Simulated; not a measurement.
# ZnNi3C (Pm-3m): notebook, part 2 of 2

The steps go on from the part before.

## Step 5: Single point, PBE, non-collinear spin, random start

The input, input.yaml:

```yaml
crystal:
  lattice:
    - [3.766253, 0.0, 0.0]
    - [0.0, 3.766253, 0.0]
    - [0.0, 0.0, 3.766253]
  atoms:
    - { symbol: Zn, position: [0.0, 0.0, 0.0] }
    - { symbol: Ni, position: [0.5, 0.0, 0.5], spin: 0.05, spin_axis: [0.007, -0.045, -0.021] }
    - { symbol: Ni, position: [0.5, 0.5, 0.0], spin: 1.12, spin_axis: [0.026, -1.115, 0.097] }
    - { symbol: Ni, position: [0.0, 0.5, 0.5], spin: 0.7, spin_axis: [-0.082, 0.693, -0.059] }
    - { symbol: C, position: [0.5, 0.5, 0.5] }
hamiltonian:
  xc: pbe
  pseudopotentials: { kind: paw }
magnetization:
  noncollinear: true
  spin_orbit: false
kpoints:
  mp_grid: { grid: [5, 5, 5] }
scf:
  occupations: { method: fermi_dirac, width: 0.05 }
output:
  forces: true
  stress: true
  eigenvalues: true
  write_density: true
  write_potential: true
  elf: true
  volumetric_format: npy
```

Potentials or basis: built-in PAW.

Command:

```console
> dft run input.yaml --threads 2 --pin off --max-ram 5632MiB --backend cpu --events-out ev --progress --plain --runs-dir out
```

The log of the run:

```text
Warning: RAYON_NUM_THREADS=2 ignored (pool sized by the plan → 2); use --threads N
Engine: dft, x86_64-unknown-linux-gnu
Pseudopotentials: kind: paw
[... 114 lines left out ...]
  k-point 1: bands = ["-87.8037", "-87.7921", "-87.7909", "-87.7270", "-87.7153", "-87.7141", "-48.6750", "-48.6750", "-48.6746", "-48.5876", "-48.5876", "-48.5871", "-47.9727", "-47.9712", "-47.9712", "-47.9645", "-47.9645", "-47.9637", "-47.9045", "-47.9029", "-47.9029", "-47.8963", "-47.8963", "-47.8955", "1.9890", "2.0157", "8.3253", "8.3331", "8.4939", "8.4948", "8.6283", "8.6283", "8.6294", "8.6294", "8.6454", "8.6513", "8.6537", "8.6545", "10.8249", "10.8516", "11.5728", "11.5728", "11.6149", "11.6149", "12.2321", "12.3071", "12.5200", "12.5200", "12.5791", "12.5791", "12.7396", "12.7803", "13.1185", "13.1659", "13.8363", "13.8806", "14.0572", "14.1021", "14.2571", "14.2571", "14.2820", "14.3057", "14.3057", "14.3243", "14.7723", "14.8693", "14.9571", "15.0232", "15.0567", "15.0567", "15.1436", "15.1436", "18.3788", "18.4125", "19.2989", "19.3244", "20.4335", "20.4335", "20.4475", "20.4475", "21.7425", "21.7679", "23.5705", "23.5902"]
  k-point 2: bands = ["-87.8010", "-87.7948", "-87.7909", "-87.7242", "-87.7180", "-87.7141", "-48.6745", "-48.6745", "-48.6734", "-48.5870", "-48.5870", "-48.5859", "-47.9742", "-47.9694", "-47.9694", "-47.9667", "-47.9667", "-47.9640", "-47.9060", "-47.9012", "-47.9012", "-47.8985", "-47.8985", "-47.8958", "2.4983", "2.5266", "7.7895", "7.7994", "8.5518", "8.5521", "8.6106", "8.6106", "8.6118", "8.6118", "8.6794", "8.6798", "8.9053", "8.9085", "10.5350", "10.5610", "11.2556", "11.2556", "11.3001", "11.3001", "11.7359", "11.7642", "12.2618", "12.3395", "12.6089", "12.6089", "12.6672", "12.6672", "13.5318", "13.5828", "13.8134", "13.8471", "13.8578", "13.9001", "14.1317", "14.1317", "14.1883", "14.1883", "14.2061", "14.2459", "14.6284", "14.6920", "14.7728", "14.8698", "15.6191", "15.6191", "15.6943", "15.6943", "18.5900", "18.6197", "18.9035", "18.9379", "20.7290", "20.7290", "20.7485", "20.7485", "22.3769", "22.3981", "23.7467", "23.7638"]
  k-point 26: bands = ["-87.7964", "-87.7951", "-87.7951", "-87.7197", "-87.7183", "-87.7183", "-48.7356", "-48.6483", "-48.6419", "-48.6418", "-48.5542", "-48.5542", "-47.9968", "-47.9961", "-47.9961", "-47.9419", "-47.9419", "-47.9412", "-47.9287", "-47.9280", "-47.9280", "-47.8737", "-47.8737", "-47.8729", "4.0110", "4.0418", "8.0179", "8.0179", "8.0341", "8.0341", "8.2051", "8.2205", "8.8055", "8.8055", "8.8058", "8.8058", "9.1268", "9.1471", "9.2447", "9.2447", "9.2651", "9.2651", "10.6939", "10.7101", "12.7804", "12.8088", "13.1915", "13.1915", "13.2290", "13.2290", "13.3474", "13.3474", "13.4222", "13.4222", "13.5208", "13.5968", "13.7078", "13.7078", "13.7534", "13.7534", "13.9582", "14.0087", "14.5743", "14.5743", "14.6234", "14.6234", "14.8666", "14.9459", "15.4200", "15.4200", "15.4758", "15.4758", "17.3322", "17.3322", "17.3888", "17.3888", "17.4734", "17.5212", "19.2099", "19.2336", "24.8317", "24.8574", "25.4556", "25.4556"]
```

v_z.tsv:

```text
# z_ang	v_es[eV]	v_tot[eV]	b_x[eV]	b_y[eV]	b_z[eV]
# format = dft-planar-average/11
# xc	pbe
# density_cutoff_ev	1680
# datasets	Zn=:simpson_from_first_knot:soft	Ni=:simpson_from_first_knot:soft	C=:simpson_from_first_knot:soft
# lattice	3.766253000	0.000000000	0.000000000
# lattice	0.000000000	3.766253000	0.000000000
# lattice	0.000000000	0.000000000	3.766253000
# sites	5
# site	30	0.000000000	0.000000000	0.000000000
# site	28	1.883126500	0.000000000	1.883126500
# site	28	1.883126500	1.883126500	0.000000000
# site	28	0.000000000	1.883126500	1.883126500
# site	6	1.883126500	1.883126500	1.883126500
0.000000	2.274815e0	-1.102586e1	7.008994e-5	2.192568e-4	1.303187e-7
0.139491	2.806066e0	-1.033351e1	3.342600e-4	1.039503e-3	1.357608e-6
0.278982	4.347719e0	-8.335833e0	8.832005e-4	2.743816e-3	3.911750e-6
0.418473	6.683908e0	-5.323816e0	1.130447e-3	3.511287e-3	5.091499e-6
0.557963	9.407571e0	-1.840033e0	8.242405e-4	2.560129e-3	3.729122e-6
0.697454	1.198293e1	1.358698e0	1.388178e-4	4.315496e-4	6.102061e-7
[... 19 lines left out ...]
3.487271	4.347719e0	-8.335833e0	8.832005e-4	2.743816e-3	3.911750e-6
3.626762	2.806066e0	-1.033351e1	3.342600e-4	1.039503e-3	1.357608e-6
```

It took 27 s on 2 threads of AMD EPYC 9R45 (Zen 5), shared host; peak memory 0.62 GiB.

What came out:

| Quantity | Value |
| --- | --- |
| Free energy | -21089.4189 eV |
| Pressure | 0.8 GPa |
| Band gap on the k mesh | none (metal or under the smearing width) |
| Net moment | 0.22 μB per cell |
| Absolute moment | 0.22 μB per cell |

Moments on the atoms (μB; x, y, z):
```
Zn   0.00  0.00  0.00
Ni  -0.02 -0.06  0.00
Ni  -0.02 -0.06  0.00
Ni  -0.02 -0.06  0.00
C   -0.01 -0.04  0.00
```

Caveat: the starting moments weren't kept.

## Step 6: Overview

```csv
spin,k mesh,gap on the mesh (eV),pressure (GPa),moment (μB)
"collinear, antiferromagnetic start",7 × 7 × 7,none,0.8,0.00
"collinear, ferrimagnetic start",7 × 7 × 7,none,0.8,0.00
"collinear, random start",7 × 7 × 7,none,0.8,0.00
"non-collinear, random start",5 × 5 × 5,none,0.8,0.22
```

Alike in all rows: task single point; level PBE; potentials or basis built-in PAW; cell as given; cutoff (eV) 420; smearing fermi-dirac 0.05 eV.

Every run on the cell as given and a fine mesh finds a metal.

Caveats: the starting moments weren't kept.

Absolute energies hang on the potentials; compare differences alone.
